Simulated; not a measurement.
# ZnAg (Pm-3m): electronic heat capacity and spin susceptibility from the density of states

Theory: DFT PBE, scalar-relativistic, plane waves, PAW.

Plane waves to 420 eV, a k mesh through Γ of 14×14×14 on the computed 2-atom cell and Gaussian smearing (0.10 eV); no spin polarisation.

Relaxed cell: Pm-3m, a = 3.183 Å, b = 3.183 Å, c = 3.183 Å, α = 90.00°, β = 90.00°, γ = 90.00°, 2 atoms in the primitive cell. Whether it is the stable form of this composition wasn't checked.

The density of states at the Fermi level is 0.507 states/eV in the cell of 2 atoms (1 formula unit; both spins, tetrahedra on a 21×21×21 mesh).

What Sommerfeld coefficient and Pauli susceptibility does this give?

Per formula unit N(E_F) = 0.507 states/eV. γ = (π²/3) k_B² N(E_F) N_A = 2.357 mJ/(mol K²) per state/eV, so γ = 1.2 mJ/(mol K²), a mole of formula units. χ_P = μ_B² N(E_F) N_A = 3.23×10⁻⁵ emu/mol per state/eV gives 1.6×10⁻⁵ emu/mol. This is the bare band result: a measured γ of the same phase is as a rule larger by a factor 1 + λ from phonons and spin fluctuations, the spin part of χ is larger by the Stoner factor, and a measured χ also holds orbital and core terms. N(E_F) at one energy is sensitive to the mesh where the density of states has sharp peaks.

Run time: the PBE single point behind this (2 atoms in its input) needed 23 s (wall time) on one thread (processor not recorded). The program was a development build.
